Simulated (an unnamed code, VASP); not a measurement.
Given: the input of a run of VASP 6.6.1 on NiO2.

Contents of INCAR:

```
ALGO     = Normal         # electronic algorithm
EDIFF    = 1E-7           # SCF threshold, eV
ENCUT    = 520            # plane-wave cutoff, eV
GGA      = PE             # functional
ISIF     = 2              # what is computed and relaxed
ISMEAR   = -1             # smearing method
ISPIN    = 2              # spin polarisation
LASPH    = True           # aspherical terms in the spheres
LCHARG   = True           # write CHGCAR
LELF     = True           # ELF
LMAXMIX  = 4              # l up to which the mixer works
LORBIT   = 11             # projections on sites
LREAL    = False          # projectors in reciprocal space
LVHAR    = True         
LWAVE    = False          # write WAVECAR
MAGMOM   = 1 0 0          # initial moments
NBANDS   = 22             # bands
NELM     = 100            # most SCF steps
PREC     = Accurate       # precision mode
SIGMA    = 0.05           # smearing width, eV
```

The input KPOINTS:

```
k-points
0
Gamma
  11 11 11
```

POSCAR

```
NiO2
1.0
    1.4021288975      0.8095194964      6.9742947559
   -1.4021288975      0.8095194964      6.9742947559
    0.0000000000     -1.6190389928      6.9742947559
Ni O
1 2
Direct
    0.0000000000      0.0000000000      0.0000000000
    0.3787890000      0.3787890000      0.3787890000
    0.6212110000      0.6212110000      0.6212110000
```

Potentials or basis: VASP PAW PBE potentials, release 64 (Ni, O).

The run is started by

```console
$ cat potpaw_PBE.64/Ni/POTCAR potpaw_PBE.64/O/POTCAR > POTCAR
$ mpirun -np 1 vasp_std > vasp.out
```

Translate it to the unnamed code. Potentials there: unnamed-code PAW.

As run (the cutoff follows the program's own potentials):

Contents of input.yaml:

```yaml
crystal:
  lattice:
    - [1.4021288975, 0.8095194964, 6.9742947559]
    - [-1.4021288975, 0.8095194964, 6.9742947559]
    - [0.0, -1.6190389928, 6.9742947559]
  atoms:
    - { symbol: Ni, position: [0.0, 0.0, 0.0], spin: 1.0 }
    - { symbol: O, position: [0.378789, 0.378789, 0.378789] }
    - { symbol: O, position: [0.621211, 0.621211, 0.621211] }
hamiltonian:
  xc: pbe
  pseudopotentials: { kind: paw }
magnetization:
  spin_polarized: true
kpoints:
  mp_grid: { grid: [11, 11, 11] }
scf:
  occupations: { method: fermi_dirac, width: 0.05 }
output:
  forces: true
  stress: true
  eigenvalues: true
```

Potentials or basis: unnamed-code PAW.

The run is started by

```console
$ dft run input.yaml --threads 1 --pin off --max-ram 3584MiB --backend cpu --events-out ev --progress --plain --runs-dir out
```

Both were run:

|  | VASP | unnamed code | unnamed code less VASP |
| --- | --- | --- | --- |
| gap on the k mesh at the Fermi level (eV) | 1.30 | 1.32 | +0.020 |
| least direct gap on the mesh (eV) | 1.56 | 1.58 | +0.021 |
| pressure (GPa) | 1.3 | 0.9 | -0.45 |
| largest component of the traceless stress (GPa) | 1.26 | 1.07 | -0.184 |
| rms of the force components (eV/Å) | 0.019 | 0.014 | -0.0058 |
| net moment per atom (μB) | 0.00 | 0.00 | 0.000 |

Atom by atom the forces differ by 0.033 eV/Å (rms over components). The two sets of potentials don't hold the same shells in valence.

Caveats: an odd mesh through Γ misses points on the zone boundary, where band edges often lie (VASP); odd divisions of the mesh miss points on the zone boundary, where band edges often lie, so the gap on the mesh can be too wide (unnamed code); the pressure holds a Pulay correction of +0.6 GPa for the finite cutoff (unnamed code); the starting moments weren't kept (unnamed code). A hybrid or GW would open this gap; PBE tends to underestimate it.

Cost of the runs:

|  | VASP | unnamed code |
| --- | --- | --- |
| wall time | not given | 16 s |
| run on | 1 core | 1 thread |
| processor | Intel Xeon 6975P-C (Granite Rapids) | Intel Xeon at 2.3 GHz |
| launch command | `mpirun -np 1 vasp_std > vasp.out` | `dft run input.yaml --threads 1 --pin off --max-ram 3584MiB --backend cpu --events-out ev --progress --plain --runs-dir out` |

Each time is that of a single run on a host shared with other jobs, which can slow it. A time includes anything else that the run computed. The unnamed code was a development build. These times show the scale of the cost.
